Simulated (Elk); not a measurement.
## CrB$_{2}$: Fourier components of the all-electron density

```
CELL_PARAMETERS angstrom
2.95929 0.00000 0.00000
-1.47964 2.56282 0.00000
0.00000 0.00000 3.03187
ATOMIC_POSITIONS crystal
Cr 0.00000 0.00000 0.00000
B 0.66667 0.33333 0.50000
B 0.33333 0.66667 0.50000
```

Atom numbers follow the list: Cr1, B2, B3.

Structure from Materials Project entry mp-374 (possibly hypothetical), not relaxed further.

Runs of this kind can end on a higher state of the open shell or of the magnetic order, so this needn't be the ground state of the method.

Computed with Elk 11.2.3 with local patches, DFT, PBE, all-electron APW+lo, Dirac cores, scalar-relativistic bands.

Settings: a Γ-centred 11×11×10 k mesh, Fermi–Dirac smearing of 0.0272 eV, R·Kmax = 8 on the mean sphere radius, lmax = 10, spin-polarised from start moments Cr1 up, ending with a cell moment of 0.95 μB; no run of a second program bears this one out, and levels, gaps and moments can depend on Elk's basis and start.

|F| is in electrons for the cell listed above (3 atoms), for atoms at rest (no thermal factor, no anomalous dispersion); h k l refer to that cell's reciprocal vectors, one member of each set of equal d and |F|. The magnetic column is the Fourier component of the spin density alone, without orbital moment.

(1) List the first reflections with d and |F|.

(2) What is F(000)?

Results:

(1) 
```json
{"h k l": "0 0 1", "count": "2", "d (Å)": "3.0319", "sin θ/λ (1/Å)": "0.165", "F modulus (e)": "12.56", "magnetic F modulus (μB)": "0.670"}
{"h k l": "1 0 0", "count": "6", "d (Å)": "2.5628", "sin θ/λ (1/Å)": "0.195", "F modulus (e)": "15.15", "magnetic F modulus (μB)": "0.682"}
{"h k l": "1 -1 1", "count": "12", "d (Å)": "1.9573", "sin θ/λ (1/Å)": "0.255", "F modulus (e)": "18.44", "magnetic F modulus (μB)": "0.445"}
{"h k l": "0 0 2", "count": "2", "d (Å)": "1.5159", "sin θ/λ (1/Å)": "0.330", "F modulus (e)": "17.74", "magnetic F modulus (μB)": "0.263"}
{"h k l": "1 1 0", "count": "6", "d (Å)": "1.4796", "sin θ/λ (1/Å)": "0.338", "F modulus (e)": "17.38", "magnetic F modulus (μB)": "0.357"}
{"h k l": "1 1 -1", "count": "12", "d (Å)": "1.3297", "sin θ/λ (1/Å)": "0.376", "F modulus (e)": "9.39", "magnetic F modulus (μB)": "0.233"}
{"h k l": "1 0 -2", "count": "12", "d (Å)": "1.3048", "sin θ/λ (1/Å)": "0.383", "F modulus (e)": "10.87", "magnetic F modulus (μB)": "0.158"}
{"h k l": "2 0 0", "count": "6", "d (Å)": "1.2814", "sin θ/λ (1/Å)": "0.390", "F modulus (e)": "10.90", "magnetic F modulus (μB)": "0.289"}
{"h k l": "2 0 1", "count": "12", "d (Å)": "1.1803", "sin θ/λ (1/Å)": "0.424", "F modulus (e)": "13.30", "magnetic F modulus (μB)": "0.181"}
{"h k l": "1 1 2", "count": "12", "d (Å)": "1.0589", "sin θ/λ (1/Å)": "0.472", "F modulus (e)": "13.86", "magnetic F modulus (μB)": "0.054"}
{"h k l": "0 0 3", "count": "2", "d (Å)": "1.0106", "sin θ/λ (1/Å)": "0.495", "F modulus (e)": "7.25", "magnetic F modulus (μB)": "0.146"}
{"h k l": "2 -2 2", "count": "12", "d (Å)": "0.9786", "sin θ/λ (1/Å)": "0.511", "F modulus (e)": "8.55", "magnetic F modulus (μB)": "0.026"}
{"h k l": "3 -2 0", "count": "12", "d (Å)": "0.9687", "sin θ/λ (1/Å)": "0.516", "F modulus (e)": "8.49", "magnetic F modulus (μB)": "0.164"}
{"h k l": "1 -1 -3", "count": "12", "d (Å)": "0.9402", "sin θ/λ (1/Å)": "0.532", "F modulus (e)": "11.22", "magnetic F modulus (μB)": "0.068"}
{"h k l": "3 -1 -1", "count": "24", "d (Å)": "0.9227", "sin θ/λ (1/Å)": "0.542", "F modulus (e)": "11.06", "magnetic F modulus (μB)": "0.099"}
{"h k l": "3 0 0", "count": "6", "d (Å)": "0.8543", "sin θ/λ (1/Å)": "0.585", "F modulus (e)": "11.83", "magnetic F modulus (μB)": "0.121"}
{"h k l": "1 1 3", "count": "12", "d (Å)": "0.8345", "sin θ/λ (1/Å)": "0.599", "F modulus (e)": "5.99", "magnetic F modulus (μB)": "0.013"}
{"h k l": "3 -3 1", "count": "12", "d (Å)": "0.8223", "sin θ/λ (1/Å)": "0.608", "F modulus (e)": "5.96", "magnetic F modulus (μB)": "0.073"}
{"h k l": "3 -2 2", "count": "24", "d (Å)": "0.8162", "sin θ/λ (1/Å)": "0.613", "F modulus (e)": "7.25", "magnetic F modulus (μB)": "0.008"}
{"h k l": "2 -2 -3", "count": "12", "d (Å)": "0.7935", "sin θ/λ (1/Å)": "0.630", "F modulus (e)": "9.79", "magnetic F modulus (μB)": "0.032"}
{"h k l": "0 0 4", "count": "2", "d (Å)": "0.7580", "sin θ/λ (1/Å)": "0.660", "F modulus (e)": "10.85", "magnetic F modulus (μB)": "0.094"}
{"h k l": "3 -3 2", "count": "12", "d (Å)": "0.7442", "sin θ/λ (1/Å)": "0.672", "F modulus (e)": "10.64", "magnetic F modulus (μB)": "0.013"}
{"h k l": "2 -4 0", "count": "6", "d (Å)": "0.7398", "sin θ/λ (1/Å)": "0.676", "F modulus (e)": "10.63", "magnetic F modulus (μB)": "0.085"}
{"h k l": "0 1 4", "count": "12", "d (Å)": "0.7268", "sin θ/λ (1/Å)": "0.688", "F modulus (e)": "6.66", "magnetic F modulus (μB)": "0.048"}
{"h k l": "2 -4 1", "count": "12", "d (Å)": "0.7187", "sin θ/λ (1/Å)": "0.696", "F modulus (e)": "5.33", "magnetic F modulus (μB)": "0.051"}
{"h k l": "1 3 0", "count": "12", "d (Å)": "0.7108", "sin θ/λ (1/Å)": "0.703", "F modulus (e)": "6.56", "magnetic F modulus (μB)": "0.077"}
{"h k l": "2 -3 3", "count": "24", "d (Å)": "0.6993", "sin θ/λ (1/Å)": "0.715", "F modulus (e)": "8.91", "magnetic F modulus (μB)": "0.057"}
{"h k l": "3 1 1", "count": "24", "d (Å)": "0.6920", "sin θ/λ (1/Å)": "0.723", "F modulus (e)": "8.88", "magnetic F modulus (μB)": "0.046"}
{"h k l": "2 -1 4", "count": "12", "d (Å)": "0.6746", "sin θ/λ (1/Å)": "0.741", "F modulus (e)": "9.91", "magnetic F modulus (μB)": "0.009"}
{"h k l": "2 -4 -2", "count": "12", "d (Å)": "0.6649", "sin θ/λ (1/Å)": "0.752", "F modulus (e)": "9.80", "magnetic F modulus (μB)": "0.015"}
```

(2) The number of electrons in the cell, 34.

Timing: the Elk run behind this (3 atoms in its input) took 5.7 min of wall time on one thread (processor not recorded).
